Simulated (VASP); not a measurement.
# InP: how does this run end? (phonon-limited transport)

InP, F-43m (no. 216), 2 atoms in the cell. PBEsol, Boltzmann transport, phonon-limited lifetimes; PAW potentials In_d, P (PBE set).

INCAR.step1:
```
SYSTEM = InP
PREC     = Accurate       ! precision mode
ENCUT    = 340            ! plane-wave cutoff, eV
EDIFF    = 1E-8           ! SCF threshold, eV
LREAL    = .False.        ! projectors in reciprocal space
LASPH    = .True.         ! aspherical terms in the spheres
LWAVE    = .False.        ! write WAVECAR
LCHARG   = .False.        ! write CHGCAR
ALGO     = Normal         ! electronic algorithm
NELM     = 100            ! most SCF steps
ISMEAR   = 0              ! smearing method
SIGMA    = 0.01           ! smearing width, eV
EFERMI   = MIDGAP       
GGA      = PS             ! functional
IBRION   = 2              ! ionic algorithm
ISIF     = 3              ! what is computed and relaxed
NSW      = 60             ! ionic steps
EDIFFG   = -0.001         ! ionic threshold
```

INCAR.step2, as INCAR.step1 but for:
```
- IBRION = 2
- ISIF = 3
- NSW = 60
- EDIFFG = -0.001
+ LEPSILON = .True.
```

INCAR.step3:
```
SYSTEM = InP
PREC     = Accurate       ! precision mode
ENCUT    = 340            ! plane-wave cutoff, eV
EDIFF    = 1E-7           ! SCF threshold, eV
LREAL    = .False.        ! projectors in reciprocal space
LASPH    = .True.         ! aspherical terms in the spheres
LWAVE    = .False.        ! write WAVECAR
LCHARG   = .False.        ! write CHGCAR
ALGO     = Normal         ! electronic algorithm
NELM     = 100            ! most SCF steps
ISMEAR   = 0              ! smearing method
SIGMA    = 0.01           ! smearing width, eV
EFERMI   = MIDGAP       
GGA      = PS             ! functional
IBRION   = 6              ! ionic algorithm
NFREE    = 2            
POTIM    = 0.015          ! step
NSW      = 1              ! ionic steps
ELPH_POT_GENERATE= .True.       
ELPH_POT_LATTICE= 0.0000000000 2.9348047776 2.9348047776 2.9348047776 0.0000000000 2.9348047776 2.9348047776 2.9348047776 0.0000000000
PHON_DIELECTRIC= 14.46978 0.00000 0.00000 0.00000 14.46978 0.00000 0.00000 0.00000 14.46978
PHON_BORN_CHARGES= 2.57485 0.00000 0.00000 0.00000 2.57485 0.00000 0.00000 0.00000 2.57485 -2.57485 0.00000 0.00000 0.00000 -2.57485 0.00000 0.00000 0.00000 -2.57485
KPAR     = 2             
```

INCAR.step4:
```
SYSTEM = InP
PREC     = Accurate       ! precision mode
ENCUT    = 204            ! plane-wave cutoff, eV
EDIFF    = 1E-8           ! SCF threshold, eV
LREAL    = .False.        ! projectors in reciprocal space
LASPH    = .True.         ! aspherical terms in the spheres
LWAVE    = .False.        ! write WAVECAR
LCHARG   = .False.        ! write CHGCAR
ALGO     = Normal         ! electronic algorithm
NELM     = 100            ! most SCF steps
ISMEAR   = 0              ! smearing method
SIGMA    = 0.01           ! smearing width, eV
EFERMI   = MIDGAP       
GGA      = PS             ! functional
ELPH_MODE= TRANSPORT    
ELPH_SCATTERING_APPROX= SERTA        
ELPH_ISMEAR= -24          
KPAR     = 8            
ELPH_SELFEN_CARRIER_DEN= -1e17 1e17   
ELPH_SELFEN_TEMPS= 200 300 400  
TRANSPORT_NEDOS= 501          
ELPH_FERMI_NEDOS= 2001         
ELPH_NBANDS= 17            
```

KPOINTS.step1:
```
k-points
0
Gamma
  9 9 9
```

KPOINTS.step2:
```
k-points
0
Gamma
  10 10 10
```

KPOINTS.step3:
```
Automatic mesh
0
Gamma
  2 2 2
  0 0 0
```

KPOINTS.step4:
```
k-points
0
Gamma
  6 6 6
```

KPOINTS_ELPH:
```
Automatic mesh
0
Gamma
  11 11 11
  0 0 0
```

POSCAR.step1:
```
InP
1.0
    0.0000000000      2.9305000000      2.9305000000
    2.9305000000      0.0000000000      2.9305000000
    2.9305000000      2.9305000000      0.0000000000
In P
1 1
Direct
    0.0000000000      0.0000000000      0.0000000000
    0.7500000000      0.7500000000      0.7500000000
```

POSCAR.step2:
```
In P
 1.0000000000000000
     0.0000000000000000    2.9348047776443051    2.9348047776443051
     2.9348047776443051    0.0000000000000000    2.9348047776443051
     2.9348047776443051    2.9348047776443051   -0.0000000000000000
 In  P
   1   1
Direct
  0.0000000000000000  0.0000000000000000 -0.0000000000000000
  0.7499999999999999  0.7499999999999999  0.7499999999999999
```

POSCAR.step3:
```
In P
 1.0000000000000000
     0.0000000000000000    5.8696095552886103    5.8696095552886103
     5.8696095552886103    0.0000000000000000    5.8696095552886103
     5.8696095552886103    5.8696095552886103    0.0000000000000000
 In  P
   8   8
Direct
  0.0000000000000000  0.0000000000000000 -0.0000000000000000
  0.0000000000000000  0.0000000000000000  0.4999999999999999
  0.0000000000000000  0.4999999999999999 -0.0000000000000000
  0.0000000000000001  0.5000000000000000  0.4999999999999998
  0.4999999999999999  0.0000000000000000 -0.0000000000000000
  0.5000000000000000  0.0000000000000001  0.4999999999999998
  0.4999999999999999  0.4999999999999999 -0.0000000000000000
  0.4999999999999999  0.4999999999999999  0.4999999999999999
  0.3749999999999999  0.3749999999999999  0.3749999999999999
  0.3749999999999999  0.3749999999999999  0.8750000000000000
  0.3749999999999997  0.8749999999999998  0.3750000000000002
  0.3750000000000001  0.8750000000000001  0.8749999999999998
  0.8749999999999998  0.3749999999999998  0.3750000000000001
  0.8750000000000001  0.3750000000000001  0.8749999999999998
  0.8750000000000000  0.8750000000000000  0.3749999999999999
  0.8750000000000000  0.8750000000000000  0.8750000000000000
```

Commands (each step's output is kept before the next begins):
```
cat potpaw_PBE.64/In_d/POTCAR potpaw_PBE.64/P/POTCAR > POTCAR
cp INCAR.step1 INCAR
cp KPOINTS.step1 KPOINTS
cp POSCAR.step1 POSCAR
mpirun -np 8 vasp_std > vasp.out
cp CONTCAR POSCAR
cp INCAR.step2 INCAR
cp KPOINTS.step2 KPOINTS
cp POSCAR.step2 POSCAR
mpirun -np 8 vasp_std > vasp.out
cp INCAR.step3 INCAR
cp KPOINTS.step3 KPOINTS
cp POSCAR.step3 POSCAR
mpirun -np 8 vasp_std > vasp.out
cp CONTCAR_ELPH POSCAR
cp INCAR.step4 INCAR
cp KPOINTS.step4 KPOINTS
mpirun -np 8 vasp_std > vasp.out
```

## Answer

VASP stops with «error: fft grid from phelel 28 28 28 different from wf 20 20 20».

Cause: cutoff changed after the potential, grids differ.

Changes that mend it:
```
(step 4)
- ENCUT = 204
+ ENCUT = 340
```

Timing: 3 timed runs behind this (inputs of 2 atoms; 1 unconverged or failed) lasted 11 min to 8.2 h of wall time each, on 8 MPI ranks of Intel Xeon Platinum 8375C (Ice Lake). For example: PBEsol relaxation, 8.2 h. The hosts were shared with other jobs.
